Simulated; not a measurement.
Input and command of a calculation (plane waves; scalar-relativistic PAW potentials unless the input names others):

```yaml
crystal:
  lattice:
    - [0.0, 3.4406337236, 3.4406337236]
    - [3.4406337236, 0.0, 3.4406337236]
    - [3.4406337236, 3.4406337236, 0.0]
  atoms:
    - { symbol: Sb, position: [0.2457420359, 0.2353966288, 0.2495449347] }
    - { symbol: Sb, position: [0.7671842567, 0.7578363235, 0.7488035972] }
    - { symbol: Au, position: [-0.0129262926, 0.0067670477, 0.001651468] }
basis:
  ecutwfc: 420
kpoints:
  mp_grid: { grid: [8, 8, 8] }
  KSPACING: 0.3
hamiltonian:
  xc: pbe
scf:
  occupations: { method: gaussian, width: 0.15 }
  max_iter: 100
output:
  forces: true
  eigenvalues: true
  stress: true
```

```bash
dft run input.yaml --threads 1 --pin off --max-ram 2560MiB --backend cpu --events-out ev --progress --plain --runs-dir out
```

Problem. Will this input run?

Solution. The program refuses it, because of a keyword of another program (kpoints.KSPACING: not typed → 0.3). Without that key it is accepted.

Abridged log:
```
Error: YAML parse error: error: line 14 column 3: unknown field `KSPACING`, expected one of mp_grid, list, band_path, initial_grid, further_shifts
  --> <input>:14:3
   |
12 | kpoints:
13 |   mp_grid: { grid: [8, 8, 8] }
14 |   KSPACING: 0.3
   |   ^ unknown field `KSPACING`, expected one of mp_grid, list, band_path, initial_grid, further_shifts
15 | hamiltonian:
16 |   xc: pbe
   |
```